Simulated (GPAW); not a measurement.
# Cu (I4/mmm) in GPAW: notebook

The runs below take Cu through relaxation of cell and atoms, molecular dynamics, with PBEsol, PBE+D3(op).

Everything below comes from runs of GPAW 26.7.0. Logs are shortened: lines on timing, memory, paths and dates and some standing lists are left out, and cuts for length are marked. The log counts tension as positive stress, the text compression.

### 1 The crystal as given

Symmetry: I4/mmm, No. 139, tetragonal system. The conventional cell has a = 2.886 Å, b = 2.886 Å, c = 2.752 Å, α = 90.00°, β = 90.00°, γ = 90.00°. Around Cu (site symmetry 4/mmm) lie 10 Cu at 2.46 to 2.75 Å.

This isn't the form of Cu at room conditions, which is fcc.

### 2 Relaxation of cell and atoms, PBEsol, target pressure 20 GPa, at which the enthalpy is minimised

run.py reads:

```python
from ase import Atoms
from ase.filters import FrechetCellFilter
from ase.io import write
from ase.optimize import BFGS
from ase.units import GPa
from gpaw import GPAW, PW, setup_paths

setup_paths.insert(0, '.')

atoms = Atoms(['Cu'],
              cell=[[-1.44279332, 1.44279332, 1.37608145],
                    [1.44279332, -1.44279332, 1.37608145],
                    [1.44279332, 1.44279332, -1.37608145]],
              scaled_positions=[[0.0, 0.0, 0.0]],
              pbc=True)

calc = GPAW(mode=PW(600),
            xc='PBEsol',
            kpts={'size': (13, 13, 13), 'gamma': True},
            occupations={'name': 'fermi-dirac', 'width': 0.05},
            nbands=14,
            convergence={'density': 1e-05, 'forces': 0.0001},
            maxiter=150,
            txt='gpaw.txt')
atoms.calc = calc
opt = BFGS(FrechetCellFilter(atoms, scalar_pressure=20 * GPa), trajectory='relax.traj', logfile='-')
done = opt.run(fmax=0.02, steps=60)
calc.write('gs.gpw')
write('result.traj', atoms)
print('Converged:', done)
print('Cell:', atoms.cell.cellpar().round(4))
print('Volume:', round(atoms.get_volume(), 4))
print(atoms.get_scaled_positions().round(5))
```

Potentials or basis: PAW data sets generated in the run's folder for this functional, pw.

The run is started by

```bash
> gpaw-setup -f PBEsol Cu
> OMP_NUM_THREADS=1 python run.py
```

gpaw.txt:

```text
__  _  _
 | _ |_)|_||  |
 |__||  | ||/\| - 26.7.0

Input parameters:
  mode=PW(ecut=600.0),
  convergence={'density': 1e-05, 'forces': 0.0001},
  kpts=MonkhorstPack(size=(13, 13, 13), gamma=True),
  maxiter=150,
  nbands=14,
  occupations=Occupations(name='fermi-dirac', width=0.05),
  xc=XC(name='PBEsol')

Diagonalizing LCAO Hamiltonian
Converting LCAO to pw mode

       Cu

Atoms  # Å, Bohr magnetons
|   | symbol |        x |        y |        z |    initial magnetic moments |
|---|--------|----------|----------|----------|-----------------------------|
| 0 |     Cu | 0.000000 | 0.000000 | 0.000000 | ( 0.0000,  0.0000,  0.0000) |

Unit cell  # Å
| periodic |         x |         y |         z |  lengths |     angles |
|----------|-----------|-----------|-----------|----------|------------|
|      yes | -1.442793 |  1.442793 |  1.376081 | 2.461078 | 108.218096 |
|      yes |  1.442793 | -1.442793 |  1.376081 | 2.461078 | 108.218096 |
|      yes |  1.442793 |  1.442793 | -1.376081 | 2.461078 | 112.007635 |

Number of symmetries: 16
Symmetry operations  # r_c * U_cc + t_c -> r_c
|    | kind |            matrix            |
|----|------|------------------------------|
|  0 |  σ   |  1, 1, 1,  0, 0,-1,  0,-1, 0 |
|  1 |  C4  |  1, 1, 1,  0, 0,-1, -1, 0, 0 |
|  2 |  E   |  1, 0, 0,  0, 1, 0,  0, 0, 1 |
|  3 |  σ   |  1, 0, 0,  0, 1, 0, -1,-1,-1 |
|  4 |  σ   |  0, 1, 0,  1, 0, 0,  0, 0, 1 |
|  5 |  C2  |  0, 1, 0,  1, 0, 0, -1,-1,-1 |
|  6 |  C2  |  0, 0, 1, -1,-1,-1,  1, 0, 0 |
|  7 |  S4  |  0, 0, 1, -1,-1,-1,  0, 1, 0 |
|  8 |  C4  |  0, 0,-1,  1, 1, 1,  0,-1, 0 |
[... 381 lines left out ...]
Stress tensor  # eV/Ang^3
|         x |         y |         z |
|-----------|-----------|-----------|
| -0.073724 | -0.000000 | -0.000000 |
| -0.000000 | -0.073724 |  0.000000 |
| -0.000000 |  0.000000 | -0.077067 |

Forces  # eV/Ang
|        x |        y |        z |
|----------|----------|----------|
| -0.00000 | -0.00000 | -0.00000 |  # Cu   0

Interpolating wave functions to new cell

       Cu

Atoms  # Å, Bohr magnetons
|   | symbol |         x |         y |         z |    initial magnetic moments |
|---|--------|-----------|-----------|-----------|-----------------------------|
| 0 |     Cu | -0.000000 | -0.000000 | -0.000000 | ( 0.0000,  0.0000,  0.0000) |
[... 190 lines left out ...]
Stress tensor  # eV/Ang^3
|         x |         y |         z |
|-----------|-----------|-----------|
| -0.129835 |  0.000000 | -0.000000 |
|  0.000000 | -0.129835 |  0.000000 |
| -0.000000 |  0.000000 | -0.135452 |

Forces  # eV/Ang
|        x |        y |       z |
|----------|----------|---------|
| -0.00000 | -0.00000 | 0.00000 |  # Cu   0

Interpolating wave functions to new cell

       Cu

Atoms  # Å, Bohr magnetons
|   | symbol |         x |         y |         z |    initial magnetic moments |
|---|--------|-----------|-----------|-----------|-----------------------------|
| 0 |     Cu | -0.000000 | -0.000000 | -0.000000 | ( 0.0000,  0.0000,  0.0000) |
[... 138 lines left out ...]
SCF iterations
|iter     | |      energy | eigst |  dens |force |
|---------|-|-------------|-------|-------|------|
|iter:   1| |   -4.137700 | -3.43 |       |      |
|iter:   2| |   -4.137568 | -6.33 | -2.58 |      |
|iter:   3| |   -4.137329c| -5.45 | -2.67 |      |
|iter:   4| |   -4.137327c| -6.39 | -3.39 |      |
|iter:   5| |   -4.137328c| -5.92 | -3.56 |      |
|iter:   6| |   -4.137328c| -7.72c| -4.53 |      |
|iter:   7| |   -4.137328c| -8.51c| -4.64 |      |
|iter:   8| |   -4.137328c|-10.20c| -5.88c|      |
|iter:   9| |   -4.137328c|-10.32c| -6.23c|-25.97c|

Converged in 9 steps
Energy contributions relative to reference atoms: (reference = -44984.480490)

Energy contributions:
  Kinetic:          -9.447089
  Coulomb:           7.703084
  Zero:              0.065335
  External:          0.000000
  Xc:               -2.457527
  Entropy:          -0.002261
  Spinorbit:         0.000000
  ----------------------------
  Free energy:      -4.138459
  Extrapolated:     -4.137328
[... 25 lines left out ...]
Stress tensor  # eV/Ang^3
|         x |         y |         z |
|-----------|-----------|-----------|
| -0.122935 |  0.000000 | -0.000000 |
|  0.000000 | -0.122935 |  0.000000 |
| -0.000000 |  0.000000 | -0.128014 |

Forces  # eV/Ang
|        x |        y |       z |
|----------|----------|---------|
| -0.00000 | -0.00000 | 0.00000 |  # Cu   0

Interpolating wave functions to new cell

       Cu

Atoms  # Å, Bohr magnetons
|   | symbol |         x |         y |         z |    initial magnetic moments |
|---|--------|-----------|-----------|-----------|-----------------------------|
| 0 |     Cu | -0.000000 | -0.000000 | -0.000000 | ( 0.0000,  0.0000,  0.0000) |
[... 130 lines left out ...]
convergence criteria:
- Maximum integral of absolute [dens]ity change: 1e-05 electrons / valence electron
- Maximum change in the atomic [forces] across last 2 cycles: 0.0001 eV/Ang OR
Maximum error relative to the maximum force is below inf
- Maximum [total energy] change in last 3 cyles: 0.0005 eV / valence electron
- Maximum integral of absolute [eigenst]ate change: 4e-08 eV^2 / valence electron
maximum number of iterations: 150

SCF iterations
|iter     | |      energy | eigst |  dens |force |
|---------|-|-------------|-------|-------|------|
|iter:   1| |   -4.137580 | -4.03 |       |      |
|iter:   2| |   -4.137580 | -7.64c| -3.69 |      |
|iter:   3| |   -4.137578c| -7.43c| -3.73 |      |
|iter:   4| |   -4.137578c| -7.90c| -4.17 |      |
|iter:   5| |   -4.137578c| -8.78c| -5.31c|      |
|iter:   6| |   -4.137578c| -9.09c| -5.70c|-24.52c|

Converged in 6 steps
Energy contributions relative to reference atoms: (reference = -44984.480490)

Energy contributions:
  Kinetic:          -9.457078
  Coulomb:           7.711005
  Zero:              0.065300
  External:          0.000000
  Xc:               -2.455671
  Entropy:          -0.002267
  Spinorbit:         0.000000
  ----------------------------
  Free energy:      -4.138712
  Extrapolated:     -4.137578
[... 25 lines left out ...]
Stress tensor  # eV/Ang^3
|         x |         y |         z |
|-----------|-----------|-----------|
| -0.122726 |  0.000000 | -0.000000 |
|  0.000000 | -0.122726 |  0.000000 |
| -0.000000 |  0.000000 | -0.127532 |

Forces  # eV/Ang
|       x |       y |        z |
|---------|---------|----------|
| 0.00000 | 0.00000 | -0.00000 |  # Cu   0

Interpolating wave functions to new cell

       Cu

Atoms  # Å, Bohr magnetons
|   | symbol |        x |         y |         z |    initial magnetic moments |
|---|--------|----------|-----------|-----------|-----------------------------|
| 0 |     Cu | 0.000000 | -0.000000 | -0.000000 | ( 0.0000,  0.0000,  0.0000) |
[... 138 lines left out ...]
SCF iterations
|iter     | |      energy | eigst |  dens |force |
|---------|-|-------------|-------|-------|------|
|iter:   1| |   -4.138384 | -1.62 |       |      |
|iter:   2| |   -4.138355 | -5.43 | -2.56 |      |
|iter:   3| |   -4.138098c| -5.12 | -2.58 |      |
|iter:   4| |   -4.138085c| -6.02 | -3.15 |      |
|iter:   5| |   -4.138086c| -8.24c| -4.16 |      |
|iter:   6| |   -4.138086c| -8.74c| -4.52 |      |
|iter:   7| |   -4.138086c| -7.58c| -4.79 |      |
|iter:   8| |   -4.138086c| -9.64c| -6.17c|      |
|iter:   9| |   -4.138086c|-10.99c| -6.52c|-25.43c|

Converged in 9 steps
Energy contributions relative to reference atoms: (reference = -44984.480490)

Energy contributions:
  Kinetic:          -9.503719
  Coulomb:           7.750174
  Zero:              0.065365
  External:          0.000000
  Xc:               -2.448684
  Entropy:          -0.002444
  Spinorbit:         0.000000
  ----------------------------
  Free energy:      -4.139308
  Extrapolated:     -4.138086
[... 235 lines left out ...]
Stress tensor  # eV/Ang^3
|         x |         y |         z |
|-----------|-----------|-----------|
| -0.124144 |  0.000000 | -0.000000 |
|  0.000000 | -0.124144 |  0.000000 |
| -0.000000 |  0.000000 | -0.124926 |

Forces  # eV/Ang
|       x |        y |       z |
|---------|----------|---------|
| 0.00000 | -0.00000 | 0.00000 |  # Cu   0

# Writing to gs.gpw (mode='')
```

Wall time 94 s (1 thread of Arm Neoverse V2, shared host); peak memory 0.19 GiB.

Results:

```yaml
Free_energy: -4.1384 eV
Relaxed_volume: 10.44 Å³/atom
Relaxed_cell: a = 2.385 Å, b = 2.385 Å, c = 2.385 Å, α = 108.83°, β = 108.83°, γ = 110.76°
Space_group_after_relaxing_to_0.05_Å: I4/mmm (No. 139)
Energy_change_on_relaxing_the_enthalpy_is_what_falls: +61.7 meV/atom
Ionic_steps: 7
Pressure_after_relaxing: 19.9 GPa
Band_gap_on_the_k_mesh: none (metal or under the smearing width)
```

The path:
| step | energy change (eV) | largest force (eV/Å) | pressure (GPa) | volume (Å³) |
| --- | --- | --- | --- | --- |
| 1 | 0.0000 | 0.0000 | 0.65 | 11.46 |
| 2 | 0.0256 | 0.0000 | 11.99 | 10.80 |
| 3 | 0.0674 | 0.0000 | 21.10 | 10.40 |
| 4 | 0.0615 | 0.0000 | 19.97 | 10.44 |
| 5 | 0.0612 | 0.0000 | 19.92 | 10.44 |
| 6 | 0.0607 | 0.0000 | 19.77 | 10.45 |
| 7 | 0.0617 | 0.0000 | 19.93 | 10.44 |

Final structure:
```yaml
crystal:
  lattice:
    - [-1.38774, 1.38774, 1.35498]
    - [1.38774, -1.38774, 1.35498]
    - [1.38774, 1.38774, -1.35498]
  atoms:
    - { symbol: Cu, position: [0.00000, 0.00000, 0.00000] }
```

Caveat: with this Cu data set, volumes or pressures lay over 1.5 % or 2 GPa off other programs in two to four cells of ten; the real-space grid changes only in steps as the cell moves.

### 3 Relaxation of cell and atoms, PBEsol, target pressure 30 GPa, at which the enthalpy is minimised

run.py, as its differences from that of step 2:

```diff
@@ -25,3 +25,3 @@
 atoms.calc = calc
-opt = BFGS(FrechetCellFilter(atoms, scalar_pressure=20 * GPa), trajectory='relax.traj', logfile='-')
+opt = BFGS(FrechetCellFilter(atoms, scalar_pressure=30 * GPa), trajectory='relax.traj', logfile='-')
 done = opt.run(fmax=0.02, steps=60)
```

Potentials or basis: PAW data sets generated in the run's folder for this functional, pw.

The run is started by

```bash
> gpaw-setup -f PBEsol Cu
> OMP_NUM_THREADS=1 python run.py
```

Run time: 84 s. Hardware: 1 thread of Arm Neoverse V2, shared host; peak memory 0.19 GiB.

Results (log left out):

| Property | Result |
| --- | --- |
| Free energy | -4.0807 eV |
| Relaxed volume | 10.07 Å³/atom |
| Relaxed cell | a = 2.356 Å, b = 2.356 Å, c = 2.356 Å, α = 108.86°, β = 108.86°, γ = 110.71° |
| Space group after relaxing (to 0.05 Å) | I4/mmm (No. 139) |
| Energy change on relaxing (the enthalpy is what falls) | +119.2 meV/atom |
| Ionic steps | 6 |
| Pressure after relaxing | 29.9 GPa |
| Band gap on the k mesh | none (metal or under the smearing width) |

Stress tensor (GPa, compression positive):
```
29.80  0.00  0.00
 0.00 29.80  0.00
 0.00  0.00 30.17
```

The path:
```
step  energy change (eV)  largest force (eV/Å)  pressure (GPa)  volume (Å³)
   1              0.0000                0.0000            0.65        11.46
   2              0.0577                0.0000           19.23        10.47
   3              0.1320                0.0000           31.96        10.01
   4              0.1190                0.0000           29.93        10.07
   5              0.1187                0.0000           29.89        10.07
   6              0.1192                0.0000           29.92        10.07
```

Final structure:
```
Cu
1.0
    -1.37083    1.37083    1.33961
     1.37083   -1.37083    1.33961
     1.37083    1.37083   -1.33961
Cu
1
Cartesian
  0.0000 0.0000 0.0000
```

Levels at points of the mesh, in eV from the Fermi level:
```csv
k point,band 4,band 5,band 6,band 7,band 8,band 9
"(0.00, 0.00, 0.00)",-3.56,-2.38,-2.26,27.12,27.12,27.73
```

Caveat: with this Cu data set, volumes or pressures lay over 1.5 % or 2 GPa off other programs in two to four cells of ten; the real-space grid changes only in steps as the cell moves.

### 4 Molecular dynamics, PBE+D3(op)

run.py reads:

```python
import numpy as np
import time
from ase import units
from ase.calculators.mixing import SumCalculator
from ase.io import read
from ase.md.velocitydistribution import MaxwellBoltzmannDistribution, Stationary
from ase.md.verlet import VelocityVerlet
from dftd3.ase import DFTD3
from gpaw import GPAW, PW

atoms = read('POSCAR')

atoms = atoms.repeat((2, 2, 2))
calc = GPAW(mode=PW(420),
            xc='PBE',
            kpts={'size': (3, 3, 3), 'gamma': True},
            occupations={'name': 'fermi-dirac', 'width': 0.1},
            nbands=74,
            convergence={'density': 1e-05},
            maxiter=60,
            symmetry={'point_group': False},
            txt='gpaw.txt')
atoms.calc = SumCalculator([calc, DFTD3(method='pbe', damping='d3op')])
rng = np.random.default_rng(45)
MaxwellBoltzmannDistribution(atoms, temperature_K=300, force_temp=True, rng=rng)
Stationary(atoms)
dyn = VelocityVerlet(atoms, 2.0 * units.fs,
      trajectory='md.traj', logfile='-')
start = time.time()
for _ in dyn.irun(20):
    if time.time() - start > 1340:  # wall-time guard, s
        break
```

POSCAR reads:

```
Cu
1.0
   -1.4427933200      1.4427933200      1.3760814500
    1.4427933200     -1.4427933200      1.3760814500
    1.4427933200      1.4427933200     -1.3760814500
Cu
1
Direct
    0.0000000000      0.0000000000      0.0000000000
```

Potentials or basis: GPAW PAW data sets (gpaw-data 1.2.1), pw.

The run is started by

```bash
> OMP_NUM_THREADS=1 python run.py
```

Wall time 8 min (1 thread of AMD EPYC 7B13 (Zen 3), shared host); peak memory 0.21 GiB.

Step by step:
```
step  potential energy change (eV)  largest force (eV/Å)  temperature (K)
   1                        0.0000                0.0000              300
   2                        0.0012                0.0857              299
   3                        0.0046                0.1703              295
   4                        0.0103                0.2538              289
   5                        0.0180                0.3357              281
   6                        0.0274                0.4148              272
   7                        0.0384                0.4907              260
   8                        0.0505                0.5626              248
   9                        0.0634                0.6299              234
  10                        0.0766                0.6920              220
  11                        0.0898                0.7482              206
  12                        0.1026                0.7981              193
  13                        0.1146                0.8412              180
  14                        0.1254                0.8767              169
  15                        0.1347                0.9045              159
  16                        0.1422                0.9243              150
  17                        0.1478                0.9359              144
  18                        0.1513                0.9393              139
  19                        0.1527                0.9345              137
  20                        0.1521                0.9231              137
  21                        0.1494                0.9079              138
```

Caveat: the k mesh is coarse; the real-space grid changes only in steps as the cell moves.

### 5 Summary

| task | level | potentials or basis | cell | k mesh | cutoff (eV) | smearing | maxiter | optimizer | fmax | max steps | target pressure | other keys | gap on the mesh (eV) | pressure (GPa) |
| --- | --- | --- | --- | --- | --- | --- | --- | --- | --- | --- | --- | --- | --- | --- |
| relaxation of cell and atoms | PBEsol | PAW data sets generated in the run's folder for this functional, pw | relaxed to 20 GPa | 13 × 13 × 13 | 600 | fermi-dirac 0.05 eV | 150 | BFGS | 0.02 eV/Å | 60 | 20 GPa | - | none | 19.9 |
| relaxation of cell and atoms | PBEsol | PAW data sets generated in the run's folder for this functional, pw | relaxed to 30 GPa | 13 × 13 × 13 | 600 | fermi-dirac 0.05 eV | 150 | BFGS | 0.02 eV/Å | 60 | 30 GPa | - | none | 29.9 |
| molecular dynamics | PBE+D3(op) | GPAW PAW data sets (gpaw-data 1.2.1), pw | as given | 6 × 6 × 6 | 420 | fermi-dirac 0.1 eV | 60 | - | - | - | - | several, not listed | - | - |

Alike in all rows: no spin polarisation.

Caveats: the real-space grid changes only in steps as the cell moves; with this Cu data set, volumes or pressures lay over 1.5 % or 2 GPa off other programs in two to four cells of ten (some runs).

Total energies depend on the potentials used, so only differences within one code and one set of settings carry meaning.
